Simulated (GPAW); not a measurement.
The system is CoPd3.

```
CELL_PARAMETERS angstrom
3.85037 0.00000 0.00000
0.00000 3.85037 0.00000
0.00000 0.00000 3.85037
ATOMIC_POSITIONS crystal
Pd 0.50000 0.50000 0.00000
Pd 0.50000 0.00000 0.50000
Pd 0.00000 0.50000 0.50000
Co 0.00000 0.00000 0.00000
```

The cell comes from a database or a generator and needn't be the stable form of this composition.

Base run:

| Quantity | Value |
| --- | --- |
| Program | GPAW 26.7.0 |
| Functional | PBEsol |
| Potentials or basis | PAW data sets generated in the run's folder for this functional |
| Cutoff | 600 eV |
| Basis | pw |
| k mesh | 6 × 6 × 6 |
| Occupations | fermi-dirac, width 0.05 eV |
| Spin | collinear spin, ferromagnetic start |
| Starting moments | [0.0, 0.0, 0.0, 2.0] μB |

Its results: pressure -7.2 GPa; net moment 2.76 μB per cell; site moments Pd +0.28; Co +1.96 μB.

Problem. The run is repeated on the same cell with these changes: hubbard terms from none to Co d U = 1 eV. What comes out?

Solution. Pressure -5.4 GPa; net moment 2.76 μB per cell; site moments Pd +0.23; Co +2.11 μB.

Caveats: the U is typed as a test and isn't derived for this compound (some runs).

Wall time of the runs with 4 atoms in the input: PBEsol band structure, 6.7 min; PBEsol+U band structure, 7.3 min. They ran on one thread of Arm Neoverse V2. Each time covers all that its run computed. The hosts were shared with other jobs, which can slow a run.
